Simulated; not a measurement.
MoPt:

```xyz
2
Lattice="2.8215 0.0000 0.0000 -1.4107 2.4435 0.0000 0.0000 0.0000 4.5271" Properties=species:S:1:pos:R:3 pbc="T T T"
Pt    0.0000    1.6290    2.2635
Mo    1.4107    0.8145    0.0000
```

The cell comes from a database or a generator and needn't be the stable form of this composition.

```yaml
Program: an electronic-structure code
Task: relaxation of cell and atoms
Functional: HSEsol
Potentials_or_basis: built-in PAW
Cutoff: "420 eV (not typed: the program's choice for these potentials)"
k_mesh: 6 × 6 × 3
Occupations: fermi-dirac, width 0.05 eV
Spin: no spin polarisation
```

At the start: volume 15.61 Å³/atom.

Task: How do energy, volume and symmetry change on relaxing?

Result: It ends after 5 steps and the volume is 14.75 Å³/atom (-5.5 %); space group P-6m2 (No. 187, to 0.05 Å).

Step by step:
```
step  energy change (eV)  largest force (eV/Å)  volume (Å³)
   1              0.0000                0.0000        31.21
   2             -0.0875                0.0000        29.75
   3             -0.0898                0.0000        29.50
   4             -0.0898                0.0000        29.49
   5             -0.0892                0.0000        29.49
```

Final structure:
```
CELL_PARAMETERS angstrom
2.76426 0.00000 0.00000
-1.38213 2.39392 0.00000
0.00000 0.00000 4.45707
ATOMIC_POSITIONS crystal
Pt 0.33333 0.66667 0.50000
Mo 0.66667 0.33333 0.00000
```

Caveat: the k mesh is coarse (spacing up to 0.46 Å⁻¹), so the values aren't converged, least of all with exact exchange; the plane-wave basis is chosen anew once the cell has moved, so the energies of steps on either side of that aren't comparable; the PAW data sets come from PBE, with cores solved anew for the run's functional, which leaves a small shift of forces and pressure.

Run time: the HSEsol cell relaxation behind this (2 atoms in its input) took 54 s of wall time on one NVIDIA H100 GPU, with 2 threads of AMD EPYC 7R13 (Zen 3). The host was shared, and the program was a development build.
